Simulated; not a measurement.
# LiBr (Fm-3m) in the unnamed code: convergence with k mesh

Aim: find how far k mesh must go before the results for LiBr settle, at HSE06. This setting moves, with any that are tied to it; all else stays.

All numbers are computed with the unnamed code; they aren't measurements. Logs are shortened: lines on timing, memory, paths and dates and some standing lists are left out, and cuts for length are marked.

### Step 1. The structure

It takes space group Fm-3m (No. 225, cubic). The conventional cell has a = 5.501 Å, b = 5.501 Å, c = 5.501 Å, α = 90.00°, β = 90.00°, γ = 90.00°. Around Br (site symmetry m-3m) lie 6 Li at 2.75 Å. Around Li (site symmetry m-3m) lie 6 Br at 2.75 Å.

### Step 2. With k mesh 3 × 3 × 3

input.yaml

```yaml
crystal:
  lattice:
    - [0.0, 2.75065, 2.75065]
    - [2.75065, 0.0, 2.75065]
    - [2.75065, 2.75065, 0.0]
  atoms:
    - { symbol: Br, position: [0.5, 0.5, 0.5] }
    - { symbol: Li, position: [0.0, 0.0, 0.0] }
hamiltonian:
  xc: hse06
  pseudopotentials: { kind: paw, source: jth }
kpoints:
  mp_grid: { grid: [3, 3, 3] }
scf:
  occupations: { method: gaussian, width: 0.05 }
output:
  forces: true
  stress: true
  eigenvalues: true
```

Potentials or basis: JTH PAW.

Command:

```bash
$ dft run input.yaml --threads 2 --pin off --max-ram 5632MiB --backend cpu --events-out ev --progress --plain --runs-dir out
```

It took 8 s on 2 threads of Arm Neoverse V1, shared host; peak memory 0.55 GiB.

Results:

| Quantity | Value |
| --- | --- |
| Free energy | -2990.3845 eV |
| Pressure | 0.4 GPa |
| Band gap on the k mesh | 6.16 eV, direct |

### Step 3. With k mesh 4 × 4 × 4

Changes to input.yaml since step 2:

```diff
@@ -12,3 +12,3 @@
 kpoints:
-  mp_grid: { grid: [3, 3, 3] }
+  mp_grid: { grid: [4, 4, 4] }
 scf:
```

Potentials or basis: JTH PAW.

Command:

```bash
$ dft run input.yaml --threads 2 --pin off --max-ram 5632MiB --backend cpu --events-out ev --progress --plain --runs-dir out
```

It took 19 s on 2 threads of Arm Neoverse V1, shared host; peak memory 1.5 GiB.

Results:

```yaml
Free_energy: -2990.4414 eV
Pressure: -0.2 GPa
Band_gap_on_the_k_mesh: 6.14 eV, direct
```

### Step 4. With k mesh 5 × 5 × 5

Changes to input.yaml since step 3:

```diff
@@ -12,3 +12,3 @@
 kpoints:
-  mp_grid: { grid: [4, 4, 4] }
+  mp_grid: { grid: [5, 5, 5] }
 scf:
```

Command:

```bash
$ dft run input.yaml --threads 2 --pin off --max-ram 5632MiB --backend cpu --events-out ev --progress --plain --runs-dir out
```

It took 36 s on 2 threads of Arm Neoverse V1, shared host; peak memory 2.1 GiB.

What came out:

| Item | Value |
| --- | --- |
| Free energy | -2990.4490 eV |
| Pressure | -0.3 GPa |
| Band gap on the k mesh | 6.14 eV, direct |

### Step 5. With k mesh 6 × 6 × 6

Changes to input.yaml since step 4:

```diff
@@ -12,3 +12,3 @@
 kpoints:
-  mp_grid: { grid: [5, 5, 5] }
+  mp_grid: { grid: [6, 6, 6] }
 scf:
```

Command:

```bash
$ dft run input.yaml --threads 2 --pin off --max-ram 5632MiB --backend cpu --events-out ev --progress --plain --runs-dir out
```

It took 55 s on 2 threads of Arm Neoverse V1, shared host; peak memory 3.2 GiB.

What came out:

```yaml
Free_energy: -2990.4501 eV
Pressure: -0.4 GPa
Band_gap_on_the_k_mesh: 6.14 eV, direct
```

### Step 6. With k mesh 8 × 8 × 8

Changes to input.yaml since step 5:

```diff
@@ -12,3 +12,3 @@
 kpoints:
-  mp_grid: { grid: [6, 6, 6] }
+  mp_grid: { grid: [8, 8, 8] }
 scf:
```

Potentials or basis: JTH PAW.

Command:

```bash
$ dft run input.yaml --threads 2 --pin off --max-ram 5632MiB --backend cpu --events-out ev --progress --plain --runs-dir out
```

Run time: 2.9 min. Hardware: 2 threads of Arm Neoverse V1, shared host; peak memory 4.3 GiB.

The run converged. Its results:

- Free energy: -2990.4503 eV
- Pressure: -0.4 GPa
- Band gap on the k mesh: 6.14 eV, direct

### Step 7. With k mesh 9 × 9 × 9

Changes to input.yaml since step 6:

```diff
@@ -12,3 +12,3 @@
 kpoints:
-  mp_grid: { grid: [8, 8, 8] }
+  mp_grid: { grid: [9, 9, 9] }
 scf:
```

Potentials or basis: JTH PAW.

Command:

```bash
$ dft run input.yaml --threads 2 --pin off --max-ram 5632MiB --backend cpu --events-out ev --progress --plain --runs-dir out
```

Standard output:

```text
Warning: the checks of this Br dataset prove no rule for summing its radial tables, as where they were carried onto another mesh than they were made on, and Gregory's rule is taken, under which a leading mesh point left out moves its sums only by what lay on the interval it spanned. That does not make them correct, and they differ from Quantum ESPRESSO's on this file; a re-export a fraction of a mesh step off can move them. hamiltonian.pseudopotentials.radial_quadrature: simpson_from_first_knot sums it by `pw.x`'s rule; on a PAW file no value gives `pw.x`'s numbers. What more to know: hamiltonian.pseudopotentials.radial_quadrature, in the input reference
Warning: the checks of this Li dataset prove no rule for summing its radial tables, as where they were carried onto another mesh than they were made on, and Gregory's rule is taken, under which a leading mesh point left out moves its sums only by what lay on the interval it spanned. That does not make them correct, and they differ from Quantum ESPRESSO's on this file; a re-export a fraction of a mesh step off can move them. hamiltonian.pseudopotentials.radial_quadrature: simpson_from_first_knot sums it by `pw.x`'s rule; on a PAW file no value gives `pw.x`'s numbers. What more to know: hamiltonian.pseudopotentials.radial_quadrature, in the input reference
Warning: output.stress: scf.convergence.dr2_threshold = 1e-7 eV (the SCF's general default) is looser than the 2e-10 eV advised for a printed stress (1e-10 eV for each atom of the cell: 2). What an SCF threshold leaves in a stress goes as its square root, and in the free energy as the threshold itself, and one threshold admits the most on a small cell: of the crystals measured, under no hybrid functional and no lock of the moments, on runs that ended without the residual-converged pass, on stresses that held no estimate of that error, the worst erred by over 100 MPa in a component at 1e-7 eV an atom and by under 5 at 1e-10. Set scf.convergence.dr2_threshold to 2e-10 eV or tighter. The threshold is an SCF's pass mark: one that does not reach it within its budget of iterations ends unconverged, or closes short of it on a stop that the run arms, and scf.convergence.dr2_threshold's page says what that costs each kind of run
Warning: output.stress: scf.exx.energy_threshold = 1e-6 eV is looser than the 2e-8 eV advised for a stress under a hybrid functional (1e-8 eV for each atom of the cell: 2). Every SCF of the exchange loop can meet its threshold on dr2 while the loop round them stops early: no threshold on dr2 bounds what that leaves in the stress. Set scf.exx.energy_threshold to 2e-8 eV or tighter. The threshold is the loop's pass mark: a loop that does not reach it within its budget of cycles ends unconverged, and scf.exx.energy_threshold's page has the law
Warning: RAYON_NUM_THREADS=2 ignored (pool sized by the plan → 2); use --threads N
Engine: dft, aarch64-unknown-linux-gnu
Pseudopotentials: kind: paw
Pseudopotential: Br, paw, valence charge 7, recommended cutoff 300 eV (normal), Br.paw
Pseudopotential: Li, paw, valence charge 3, recommended cutoff 1170 eV (normal), Li.paw
Functional definition: HSE06
  parameter a = 0.25
  parameter omega = 0.11/bohr
  exchange = pbe_x - a*pbe_x_sr(omega) + a*exact_x_sr(omega)
  correlation = pbe_c
Crystal: 2 atoms, lattice volume = 41.623 Å³
Basis set: ecut = 1170 eV, 3767 PW (Γ), exchange–correlation on 108×108×108 points (8 copies of the dense FFT grid, shifted against one another)
Bands: 9, of which v1, the nominal top of the filled ones, is band 5 counted from 1 (4 counted from 0)
Symmetry: 48 space group operations
Space group: Fm-3m (ITA 225), of the structure as read, at distance tolerance 3.5e-5 Å
k-points: 35 of 729
Non-local potential: Br, projectors of the file, l = 0: 2, l = 1: 2
Non-local potential: Li, projectors of the file, l = 0: 3, l = 1: 2
PAW form: soft (Blöchl's): semilocal exchange-correlation on the pseudo side does not see the compensation charge
PAW frozen core: Br, regenerated for the run's functional, and the local potential with it (the file was generated under x = pbe(κ = 0.804, μ = 0.2195149727645171), c = pbe(β = 0.06672455060314922))
PAW one-centre angular grid: Br, 110 points (default); XC on 96 Gauss nodes
PAW one-centre angular grid: Li, 110 points (default); XC on 64 Gauss nodes
Initial density: superposition of atomic densities (chi_scale 0.1, normalization cell, long waves kept (reshape's long-wave potential 0.00 eV rms))
Initial wavefunctions: pseudopotential atomic-orbital guess
[... 34 lines left out ...]
SCF iter   2: F=-2990.450313 eV  HF=-2990.450313 eV  |F-HF|=2.02e-10  |Δ(HF+E_count)|=   1.69e-7  Δρ=2.40e-6  dr2=7.33e-10  ethr=5.56e-9  ⟨swp⟩=3.0  Hψ=566  notcnv=0
SCF 4 converged in 2 iterations: F = -2990.450313 eV  dr2 = 7.33e-10
  Residual-converged pass: ⟨swp⟩=3.9  Hψ=770  notcnv=0  max |occ|·‖R‖ = 2.7e-6 eV (tolerance 2.8e-6 eV)  dr2=4.30e-10  dr2_onsite=2.45e-11  max |Δocc| = 0.0e0
hybrid outer 3: dexx = +1.216e-7 eV, tail = 1.23e-7 eV, Δε = 1.49e-3 eV (about 3.73e-4 eV left of the loop's levels), ΔF = 3.62e-30 eV/Å (tail 1.21e-29)
Exchange kernel: α = 0.2500, screened, ω = 0.2079 Å⁻¹, Wigner–Seitz truncation, v(0) = 1046.9321 eV·Å³, q-mesh 9×9×9, nearest image of the exchange supercell L = 35.01 Å, pair-density grid 24×24×24, without the augmentation charges, whose exchange is taken in its separable form by FFT convolution over the k-point mesh (sized by the pseudopotential files, 36×36×36 at the most), smooth part of the exact exchange by density-matrix convolution
Frozen-core exchange: fock
SCF iter   1: F=—  HF=-2990.450313 eV  |F-HF|=—  |Δ(HF+E_count)|=         —  Δρ=3.85e-6  dr2=8.93e-9  ethr=2.43e-10  ⟨swp⟩=4.7  Hψ=1030  notcnv=0
SCF iter   2: F=-2990.450313 eV  HF=-2990.450313 eV  |F-HF|=1.53e-10  |Δ(HF+E_count)|=   2.46e-9  Δρ=9.70e-7  dr2=9.35e-11  ethr=8.93e-11  ⟨swp⟩=3.0  Hψ=563  notcnv=0
SCF 5 converged in 2 iterations: F = -2990.450313 eV  dr2 = 9.35e-11
  Residual-converged pass: ⟨swp⟩=3.8  Hψ=704  notcnv=0  max |occ|·‖R‖ = 5.9e-7 eV (tolerance 6.0e-7 eV)  dr2=8.87e-11  dr2_onsite=1.33e-12  max |Δocc| = 0.0e0
hybrid outer 4: dexx = +1.177e-9 eV, tail = 1.35e-9 eV, Δε = 1.38e-4 eV (about 3.30e-5 eV left of the loop's levels), ΔF = 5.26e-31 eV/Å (tail 1.58e-30)
hybrid SCF converged: 4 outer / 12 inner (+3 warm-up), last move |dexx| = 1.18e-9 eV, tail = 1.35e-9 eV
Stability not checked: this state was not tested for a lower state beside it, because the functional holds exact exchange (a hybrid, or Hartree-Fock), whose exchange loop this test does not read (fock_operator; see scf.lower_state_search)
Free energy (F): -2990.450313 eV
Frozen-core exchange: fock
Harris-Foulkes:  -2990.450313 eV  (|F-HF|=1.53e-10)
Internal energy: -2990.450313 eV  (E = F + TS)
E sigma→0 (E₀):  -2990.450313 eV
Fermi energy:    4.271435 eV
--- Per-component energies (eV) ---
  E_band       = -119.114766
  E_kinetic    = 172.819294
  E_local      = -198.767918  (includes V_loc(G=0)·N_el)
  E_nonlocal   = -93.339869
  E_hartree    = 81.990876
  E_xc         = -147.943980
  E_vxc        = -115.315638  (∫ρ·V_xc dr)
  E_exx        = -24.713196  (= α·E_x^exact, valence–valence)
  E_paw        = -2372.208145  (= ΣΔE_a)
  E_vpaw       = 0.933974  (= ΣTr[D̂ρ^β])
  E_aug_tail   = 0.000001  (compensation charges beyond the density's cutoff)
  E_ewald      = -407.925104
  E_core_change = -0.362273  (= ΣΔE_core)
  E_smearing   = -0.000000  (= −TS)
  E_closure    = 0.000002  (closes the sum)
  Σ components = -2990.450313   (vs F -2990.450313, Δ=0.00e0)
--- Forces (eV/Å), atoms counted from 1 ---
  atom   1  Br     0.00000000    -0.00000000     0.00000000
  atom   2  Li     0.00000000    -0.00000000     0.00000000
  max |Σ_I F_I| component: 5.26e-30 eV/Å
--- Stress (GPa, compression-positive) ---
       -0.360700      -0.000000      -0.000000
       -0.000000      -0.360700      -0.000000
       -0.000000      -0.000000      -0.360700
  P = ⅓ Tr σ = -0.3607 GPa (-3.607 kbar)
--- Band table (eV; the first three rows and the last of 35) ---
  k-point 0: bands = ["-46.0935", "-13.3742", "1.2013", "1.2013", "1.2013", "7.3411", "13.0264", "13.0264", "13.0264"]
  k-point 1: bands = ["-46.0933", "-13.3176", "0.7047", "1.1644", "1.1644", "7.7874", "12.3584", "12.9667", "12.9667"]
  k-point 2: bands = ["-46.0930", "-13.1683", "-0.3241", "1.0749", "1.0749", "8.3565", "11.9922", "11.9922", "12.1157"]
  k-point 34: bands = ["-46.0917", "-12.6495", "-1.2603", "-0.8945", "0.0651", "10.3075", "11.0017", "11.5455", "12.6957"]
```

It took 5.7 min on 2 threads of Arm Neoverse V1, shared host; peak memory 5.2 GiB.

What came out:

- Free energy: -2990.4503 eV
- Pressure: -0.4 GPa
- Band gap on the k mesh: 6.14 eV, direct

### Step 8. With k mesh 11 × 11 × 11

Changes to input.yaml since step 7:

```diff
@@ -12,3 +12,3 @@
 kpoints:
-  mp_grid: { grid: [9, 9, 9] }
+  mp_grid: { grid: [11, 11, 11] }
 scf:
```

Command:

```bash
$ dft run input.yaml --threads 2 --pin off --max-ram 5632MiB --backend cpu --events-out ev --progress --plain --runs-dir out
```

It took 16 min on 2 threads of Arm Neoverse V1, shared host.

The calculation hadn't finished when its time ran out.

### Step 9. The series at a glance

```csv
k mesh,"energy less the tightest run, at zero smearing (meV/atom)",pressure (GPa),gap on the mesh (eV),SCF cycles,CPU time (s),peak memory (GiB)
3 × 3 × 3,32.91,0.41,6.159,11,15,0.55
4 × 4 × 4,4.46,-0.23,6.144,11,37,1.5
5 × 5 × 5,0.68,-0.33,6.141,12,70,2.1
6 × 6 × 6,0.11,-0.36,6.140,11,110,3.2
8 × 8 × 8,0.00,-0.36,6.140,12,340,4.3
9 × 9 × 9,0.00,-0.36,6.140,15,680,5.2
11 × 11 × 11,timed out after 980 s,-,-,-,-,-
```

Against the tightest run, the energy stays within 1 meV/atom from 5 × 5 × 5 on; the pressure stays within 0.1 GPa from 5 × 5 × 5 on; the gap on the mesh stays within 0.01 eV from 4 × 4 × 4 on. Meshes of other sizes hit other points, so gaps and Fermi surfaces needn't settle smoothly. The tightest run that finished is the yardstick and may itself not be fully converged.

Caveats: odd divisions of the mesh miss points on the zone boundary, where band edges often lie, so the gap on the mesh can be too wide; the thresholds are loose for stress.
